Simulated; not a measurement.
Equation of state of RbCl

```
Rb Cl
1.0
     3.74200    0.00000    0.00000
     0.00000    3.74200    0.00000
     0.00000    0.00000    3.74200
Rb Cl
1 1
Direct
  0.00000 0.00000 0.00000
  0.50000 0.50000 0.50000
```

The cell comes from COD entry 1011313, which wasn't checked; take it as a given geometry.

Methods: DFT, PBE, all-electron LAPW, scalar-relativistic; DFT, PBE, PAW with the program's default frozen-core files, scalar-relativistic.

For LAPW: a Γ-centred 7×7×7 k mesh, Fermi–Dirac smearing of 0.02 eV, basis error target 0.25 meV/atom, no spin polarisation. PAW takes a cutoff of 420 eV at this cell. The runs share mesh, smearing and spin set-up. Plane-wave (PAW) pressures include the program's estimate of the Pulay term.

The cell above is scaled evenly, with fractional coordinates and shape held.

```json
{"V/V(cell)": "0.9405", "V (Å³/atom)": "24.640", "P, LAPW (GPa)": "8.29", "P, PAW (GPa)": "8.29", "gap on the k mesh, LAPW (eV)": "6.01", "free energy over the lowest listed, PAW (meV/atom)": "109.0"}
{"V/V(cell)": "0.9800", "V (Å³/atom)": "25.675", "P, LAPW (GPa)": "6.32", "P, PAW (GPa)": "6.32", "gap on the k mesh, LAPW (eV)": "5.90", "free energy over the lowest listed, PAW (meV/atom)": "62.0"}
{"V/V(cell)": "1.0000", "V (Å³/atom)": "26.199", "P, LAPW (GPa)": "5.46", "P, PAW (GPa)": "5.46", "gap on the k mesh, LAPW (eV)": "5.78", "free energy over the lowest listed, PAW (meV/atom)": "42.8"}
{"V/V(cell)": "1.0200", "V (Å³/atom)": "26.723", "P, LAPW (GPa)": "4.69", "P, PAW (GPa)": "4.69", "gap on the k mesh, LAPW (eV)": "5.66", "free energy over the lowest listed, PAW (meV/atom)": "26.2"}
{"V/V(cell)": "1.0600", "V (Å³/atom)": "27.771", "P, LAPW (GPa)": "3.36", "P, PAW (GPa)": "3.36", "gap on the k mesh, LAPW (eV)": "5.45", "free energy over the lowest listed, PAW (meV/atom)": "0.0"}
```

Run times: 10 timed runs behind this (inputs of 2 atoms) took 1.9 to 8.1 s of wall time each (median 4.5 s), on one thread (processor not recorded). The program was a development build.
